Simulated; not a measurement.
Here is a calculation.

File input.yaml:

```yaml
crystal:
  lattice:
    - [3.8632595901, 0.0, 0.0]
    - [-1.9316297951, 3.3456809465, 0.0]
    - [0.0, 0.0, 6.1995532122]
  atoms:
    - { symbol: Te, position: [0.6666666667, 0.3333333333, 0.74787547] }
    - { symbol: Te, position: [0.3333333333, 0.6666666667, 0.25212453] }
    - { symbol: Cr, position: [0.0, 0.0, 0.5], spin: 3.0 }
hamiltonian:
  xc: rpbe
  pseudopotentials: { kind: paw }
  dispersion: d4
magnetization:
  spin_polarized: true
kpoints:
  mp_grid: { grid: [8, 8, 5] }
scf:
  occupations: { method: fermi_dirac, width: 0.05 }
output:
  forces: true
  stress: true
relax:
  f_tol: 0.01
  max_steps: 40
  cell: { stress_tol: 0.05 }
```

Potentials or basis: built-in PAW.

The run is started by

```sh
$ dft run input.yaml --threads 2 --pin off --max-ram 5632MiB --backend cpu --events-out ev --progress --plain --runs-dir out
```

Task: Predict the site moments.

Result: Te -0.13; Cr +2.61 μB.

Task: Predict the relaxed volume.

Result: 23.57 Å³/atom.

Final structure:
```xyz
3
Lattice="3.7254 0.0000 0.0000 -1.8627 3.2263 0.0000 0.0000 0.0000 5.8822" Properties=species:S:1:pos:R:3 pbc="T T T"
Te    1.8627    1.0754    4.5035
Te    0.0000    2.1508    1.3787
Cr    0.0000    0.0000    2.9411
```

Caveat: a cell with one magnetic atom can't hold antiferromagnetic order, which such compounds often take; the PAW data sets come from PBE, with cores solved anew for the run's functional, which leaves a small shift of forces and pressure. The run has no spin-orbit coupling, so splittings on Te are missing.

Cost: the RPBE+D4 cell relaxation behind this (3 atoms in its input) needed 18 s on 2 threads of AMD EPYC 9R45 (Zen 5), with a peak memory of 0.55 GiB. The host was shared, and the program was a development build.
